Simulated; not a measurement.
# IrW: the cost of one run

Method: DFT, levels as named, plane waves, PAW.

## Step 1: The structure to begin with

The structure is orthorhombic, space group Pmma (No. 51). The conventional cell has a = 4.452 Å, b = 2.760 Å, c = 4.811 Å, α = 90.00°, β = 90.00°, γ = 90.00°. Ir (site symmetry mm2) is surrounded by 8 W at 2.74 to 2.77 Å and 4 Ir at 2.75 to 2.76 Å. W (site symmetry mm2) is surrounded by 8 Ir at 2.74 to 2.77 Å and 4 W at 2.75 to 2.76 Å.

Coordinates:

```xyz
4
Lattice="4.4520 0.0000 0.0000 0.0000 2.7600 0.0000 0.0000 0.0000 4.8110" Properties=species:S:1:pos:R:3 pbc="T T T"
Ir    1.1130    1.3800    3.2089
Ir    3.3390    1.3800    1.6021
W     1.1130    0.0000    0.8034
W     3.3390    0.0000    4.0076
```

## Step 2: PBE: cell and atoms

Input file input.yaml:

```yaml
crystal:
  lattice:
    - [4.452, 0.0, 0.0]
    - [0.0, 2.76, 0.0]
    - [0.0, 0.0, 4.811]
  atoms:
    - { symbol: Ir, position: [0.25, 0.5, 0.667] }
    - { symbol: Ir, position: [0.75, 0.5, 0.333] }
    - { symbol: W, position: [0.25, 0.0, 0.167] }
    - { symbol: W, position: [0.75, 0.0, 0.833] }
  symmetry: { tolerance: 0.0003 }
hamiltonian:
  xc: pbe
  pseudopotentials: { kind: paw, paw: { folder: soft_1 } }
basis:
  ecutwfc: 420
magnetization:
  spin_polarized: false
scf:
  occupations: { method: fermi_dirac, width: 0.1 }
kpoints:
  mp_grid: { grid: [7, 10, 6], shift: [0, 0, 0] }
output:
  forces: true
  stress: true
  eigenvalues: true
relax:
  max_steps: 60
  cell: {}
```

On the command line:

```sh
$ dft run input.yaml --threads 2 --pin off --max-ram 5632MiB --backend cpu --events-out ev --progress --plain --runs-dir out
```

Q: Estimate wall time and peak memory on 2 threads of Intel Xeon Platinum 8375C at 2.90GHz (Ice Lake), shared host.

About 25 s, with a peak of 0.54 GiB.
